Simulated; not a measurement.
**Magnetic and orbital states of MnIr**

MnIr is taken as a measured crystal structure (space group P4/mmm), 2 atoms in the cell. The computed pressure is over 10 GPa in size, so the cell is far from the computed equilibrium volume. Source: COD entry 1537920, which need not be the ambient phase.

```
CELL_PARAMETERS angstrom
2.72590 0.00000 0.00000
0.00000 2.72590 0.00000
0.00000 0.00000 3.64300
ATOMIC_POSITIONS crystal
Mn 0.50000 0.50000 0.50000
Ir 0.00000 0.00000 0.00000
```

Site labels below count the atoms in this order, from 1.

Method: DFT, PBE, PAW, plane waves, scalar-relativistic.

```yaml
plane_wave_cutoff: 420 eV
k_point_mesh: 10×10×8 (Γ-centred)
occupations: Fermi–Dirac smearing, 0.05 eV
valence_electrons: 32
```

Moments by site are taken inside atomic spheres; the rest lies between them.

With one magnetic atom in the cell its copies can only be parallel; orders in a larger cell may lie lower.

Machine: 2 threads of x86-64 server CPU, on a shared host.

In a plain SCF nothing is tried after convergence. By default the program goes on after convergence only on a hint of a lower state. The standard search can try other orders and fillings too, with no guarantee of the lowest state. With a search on, the program may also reshape the start on open shells.

State 1 (lowest found): spin-polarised on one atom of the cell, site moments Mn1 1.69, Ir2 -0.14 μB, total 1.54 μB per cell, no gap on the k-mesh. Reached from:
- the moments in brackets, symmetry off, default search [Mn1 0.14, Ir2 0.03 μB]: 12 iterations, 10 s
- the moments in brackets, standard search for lower states [Mn1 0.14, Ir2 0.03 μB]: 12 iterations, 1.8 s
- parallel moments scaled by 0.03, plain SCF [Mn1 0.14, Ir2 0.03 μB]: 29 iterations, 3.1 s
- the moments in brackets, symmetry off, plain SCF [Mn1 0.14, Ir2 0.03 μB]: 29 iterations, 20 s
- parallel moments, default search for lower states [Mn1 4.50, Ir2 1.00 μB]: 23 iterations, 9.8 s
- opposed moments +-, default search for lower states [Mn1 4.50, Ir2 -1.00 μB]: 22 iterations, 9.5 s

State 2, 7.8 meV/atom higher: spin-polarised on one atom of the cell, site moments Mn1 2.55, Ir2 -0.12 μB, total 2.45 μB per cell, no gap on the k-mesh. Reached from:
- a moment on one site alone, plain SCF [Mn1 4.50 μB]: 15 iterations, 1.9 s
- opposed moments +-, plain SCF [Mn1 4.50, Ir2 -1.00 μB]: 20 iterations, 2.4 s
- spin on, no moments given (the program may seed its own), plain SCF: 22 iterations, 2 s
- parallel moments, plain SCF [Mn1 4.50, Ir2 1.00 μB]: 20 iterations, 2.5 s
- usual moments times 1.4, signs +-, plain SCF [Mn1 6.30, Ir2 -1.40 μB]: 21 iterations, 2.5 s

State 3, 77.5 meV/atom higher: non-magnetic (no spin polarisation), no gap on the k-mesh. Reached from:
- no spin polarisation: 6 iterations, 0.5 s

The 12 converged runs end in 3 distinct states. Switching spin polarisation off costs 77.5 meV/atom. The same kind of order also converges up to 7.8 meV/atom too high, so convergence alone doesn't show that a state is the lowest. These are lowest states among those tried, not proven ground states.

Cost: 12 timed runs behind this (inputs of 2 atoms) needed 0.5 to 20 s of wall time each (median 2.5 s), on 2 threads (processor not recorded). The program was a development build.
